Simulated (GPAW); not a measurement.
Runs of GPAW 26.7.0 on BaTiO3. Symmetry: P4mm, No. 99, tetragonal system. Conventional cell: a = 4.000 Å, b = 4.000 Å, c = 4.018 Å, α = 90.00°, β = 90.00°, γ = 90.00°. Around Ba (site symmetry 4mm) lie 12 O at 2.79 to 2.88 Å. Ti (site symmetry 4mm) is surrounded by 6 O at 1.89 to 2.13 Å. O (site symmetry 2mm) has 2 Ti at 2.00 Å as nearest neighbours. Around O (site symmetry 4mm) lie 2 Ti at 1.89 to 2.13 Å. 

```csv
task,level,potentials or basis,cell,k mesh,cutoff (eV),smearing,response ecut,response k mesh,response bands,kernels,coarser k mesh,mesh quality,gap on the mesh (eV),pressure (GPa),largest force (eV/Å)
dielectric tensor,AM05,"PAW data sets generated in the run's folder for this functional, pw",as given,6 × 6 × 6,650,fermi-dirac 0.001 eV,80 eV,7 × 7 × 7,60,["RPA"],7 × 7 × 7,not flagged,(b),-,-
Fermi surface,r2SCAN,"GPAW PAW data sets (gpaw-data 1.2.1), pw",as given,5 × 5 × 5,800,fermi-dirac 0.05 eV,-,-,-,-,-,not flagged,(c),0.7,0.35
relaxation of cell and atoms,RPBE+D3(BJ),"the program's PAW data sets (release 1.2.1) made for this functional, pw",relaxed,4 × 4 × 4,800,fermi-dirac 0.05 eV,-,-,-,-,-,coarse,2.00,0.0,0.01
band structure,PBE,"PAW data sets generated in the run's folder for this functional, pw",as given,4 × 4 × 4,800,fermi-dirac 0.05 eV,-,-,-,-,-,coarse,1.80,(a),0.28
```

Alike in all rows: no spin polarisation.

Fill in the values left out.

(a) 3.8; (b) 1.76; (c) 2.34.

Caveats: spin-orbit coupling is left out, which moves the levels of the heavy elements; an odd mesh through Γ misses points on the zone boundary, where band edges often lie (some runs); the long-wavelength limit can be off by several per cent where d states take part (some runs); the PAW data sets were made with another functional, which shifts forces and pressure a little (some runs); the real-space grid changes only in steps as the cell moves (some runs).

A k mesh can miss the band edges, and the runs leave out spin-orbit coupling on Ba.

Not every run made on this cell is shown here.

Cost: 4 timed runs behind this took 2.9 to 8.6 min of wall time each, on one thread of Arm Neoverse V1 or Arm Neoverse V2. For example: PBE band structure, 2.9 min; RPBE+D3(BJ) cell relaxation, 8.6 min. The times give a sense of scale, and aren't a controlled comparison. The hosts were shared, so the times are rough.
